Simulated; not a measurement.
TaSe2: equation of state with PBEsol

TaSe2:

```
Ta Se
1.0
     1.73590    1.00222    6.73927
    -1.73590    1.00222    6.73927
     0.00000   -2.00445    6.73927
Ta Se
1 2
Direct
  0.99994 0.99994 0.99994
  0.58417 0.58417 0.58417
  0.74889 0.74889 0.74889
```

Measurements of this composition are mostly on another form, of space group No. 194.

```json
{"Program": "unnamed code", "Task": "equation of state", "Functional": "PBEsol", "Potentials or basis": "built-in PAW", "Cutoff": "420 eV", "Density cutoff": "1680 eV", "k mesh": "9 × 9 × 9", "Occupations": "fermi-dirac, width 0.05 eV", "Spin": "no spin polarisation"}
```

| Property | Result |
| --- | --- |
| Equilibrium volume | 22.77 Å³/atom |
| Bulk modulus at fixed shape and positions | 111 GPa |
| Pressure derivative of the bulk modulus | 4.3 |

Energy against volume, from the lowest point:
```csv
volume (Å³/atom),energy (meV/atom)
22.043,7.74
22.512,0.33
22.981,0.00
23.449,6.03
23.918,17.76
24.387,34.61
24.856,56.04
```

All runs of the series together: 58 s on 2 threads of AMD EPYC 7R43 64-Core Processor (Zen 3) (shared host).

Caveat: the cell was scaled at fixed shape and fractional positions, which overstates the stiffness of a crystal with free parameters, most of all of layers and chains. Spin-orbit coupling is left out, which matters for the levels of Ta.
